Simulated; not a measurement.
# Relaxation path: Ag3SI

DFT, PBE, PAW with the program's default frozen-core files, scalar-relativistic; a Γ-centred 5×5×5 k mesh, Fermi–Dirac smearing of 0.02 eV, no spin polarisation. The run relaxes cell and atoms at a target pressure of 0 GPa.

Command: `dft run input.yaml --threads 2 --pin off --max-ram 5120MiB --backend cpu --events-out ev --progress --plain --runs-dir out` It took 12 s on 2 threads of Arm Neoverse V1 (shared host), peak memory 0.43 GiB.

PAW: frozen-core files, cutoff 420 eV; forces are relaxed below 0.005 eV/Å.

Each step lists its free energy a cell above the last geometry, the pressure, the cell vectors (Å), and Cartesian positions (Å) with forces (eV/Å).

The first step:

```
step 1  dF = 71.22 meV  P = 3.32 GPa
  cell 4.8900 0.0000 0.0000  0.0000 4.8900 0.0000  0.0000 0.0000 4.8900
  Ag 2.4450 2.4450 0.0000   0.0000 0.0000 0.0000
  Ag 0.0000 2.4450 2.4450   0.0000 0.0000 0.0000
  Ag 2.4450 0.0000 2.4450   0.0000 0.0000 0.0000
  S 2.4450 2.4450 2.4450   0.0000 0.0000 0.0000
  I 0.0000 0.0000 0.0000   0.0000 0.0000 0.0000
```

Spin–orbit coupling is left out, which matters for the heavy atoms.

Task: Where does the relaxation end, and by which steps?

Result: After 4 geometries, with conventional a, b, c = 4.993, 4.993, 4.993 Å, at 24.897 Å³/atom (+6.46 % against the start) in space group Pm-3m, with a shortest distance of 2.497 Å. The further steps:
```
step 2  dF = 2.66 meV  P = 0.61 GPa
  cell 4.9712 0.0000 0.0000  0.0000 4.9712 0.0000  0.0000 0.0000 4.9712
  Ag 2.4856 2.4856 0.0000   0.0000 0.0000 0.0000
  Ag 0.0000 2.4856 2.4856   0.0000 0.0000 0.0000
  Ag 2.4856 0.0000 2.4856   0.0000 0.0000 0.0000
  S 2.4856 2.4856 2.4856   0.0000 0.0000 0.0000
  I 0.0000 0.0000 0.0000   0.0000 0.0000 0.0000
step 3  dF = 0.00 meV  P = 0.08 GPa
  cell 4.9904 0.0000 0.0000  0.0000 4.9904 0.0000  0.0000 0.0000 4.9904
  Ag 2.4952 2.4952 0.0000   0.0000 0.0000 0.0000
  Ag 0.0000 2.4952 2.4952   0.0000 0.0000 0.0000
  Ag 2.4952 0.0000 2.4952   0.0000 0.0000 0.0000
  S 2.4952 2.4952 2.4952   0.0000 0.0000 0.0000
  I 0.0000 0.0000 0.0000   0.0000 0.0000 0.0000
step 4  dF = 0.00 meV  P = 0.00 GPa
  cell 4.9931 0.0000 0.0000  0.0000 4.9931 0.0000  0.0000 0.0000 4.9931
  Ag 2.4966 2.4966 0.0000   0.0000 0.0000 0.0000
  Ag 0.0000 2.4966 2.4966   0.0000 0.0000 0.0000
  Ag 2.4966 0.0000 2.4966   0.0000 0.0000 0.0000
  S 2.4966 2.4966 2.4966   0.0000 0.0000 0.0000
  I 0.0000 0.0000 0.0000   0.0000 0.0000 0.0000
step 5  dF = -1.73 meV  P = -0.01 GPa  (same geometry on a basis chosen anew; earlier energies don't compare to the last digit)
  cell 4.9931 0.0000 0.0000  0.0000 4.9931 0.0000  0.0000 0.0000 4.9931
  Ag 2.4966 2.4966 0.0000   0.0000 0.0000 0.0000
  Ag 0.0000 2.4966 2.4966   0.0000 0.0000 0.0000
  Ag 2.4966 0.0000 2.4966   0.0000 0.0000 0.0000
  S 2.4966 2.4966 2.4966   0.0000 0.0000 0.0000
  I 0.0000 0.0000 0.0000   0.0000 0.0000 0.0000
```
